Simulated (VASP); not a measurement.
A run of VASP 6.6.1 is set up as follows.

File INCAR:

```
  PREC = Accurate
  ENCUT = 520
  EDIFF = 1E-6
  ISMEAR = 0
  SIGMA = 0.05
  LREAL = F
  LASPH = T
  NELM = 150
  ALGO = Normal
  ISIF = 2
  LWAVE = F
  LCHARG = T
  ISPIN = 2
  MAGMOM = 2 2 2 2 0 0 0 0
  LORBIT = 11
  LMAXMIX = 4
  GGA = PS
  LELF = T
  LVHAR = T
  NBANDS = 46
```

File KPOINTS:

```
regular mesh
0
Gamma
  7 7 2
```

File POSCAR:

```
TaN
1.0
    3.0480018400      0.0000000000      0.0000000000
   -1.5240009200      2.6396470300      0.0000000000
    0.0000000000      0.0000000000      9.8359995600
Ta N
4 4
Direct
    0.0000000000      0.0000000000      0.0000000000
    0.0000000000      0.0000000000      0.2500000000
    0.0000000000      0.0000000000      0.5000000000
    0.0000000000      0.0000000000      0.7500000000
    0.3333333333      0.6666666667      0.1250000000
    0.6666666667      0.3333333333      0.3750000000
    0.3333333333      0.6666666667      0.6250000000
    0.6666666667      0.3333333333      0.8750000000
```

Potentials or basis: VASP PAW PBE potentials, release 64 (Ta_pv, N).

Launch:

```console
$ cat potpaw_PBE.64/Ta_pv/POTCAR potpaw_PBE.64/N/POTCAR > POTCAR
$ mpirun -np 1 vasp_std > vasp.out
```

**Question.** Predict the net moment.

**Answer.** 0.00 μB per cell.

**Question.** Predict the pressure.

**Answer.** 49.9 GPa.

**Question.** Predict the band gap on the k mesh.

**Answer.** None (metal or under the smearing width).

Stress tensor (GPa, compression positive):
```
 21.32   0.00   0.00
  0.00  21.32   0.00
  0.00   0.00 107.14
```

Caveat: the pressure on the cell as given is tens of GPa; the PAW data sets were made with another functional, which shifts forces and pressure a little. The run has no spin-orbit coupling, so splittings on Ta are missing.

Cost: the PBEsol single point behind this (8 atoms in its input) took 2.3 min of wall time on one MPI rank of Intel Xeon Platinum 8488C (Sapphire Rapids). The host was shared with other jobs, which can slow a run.
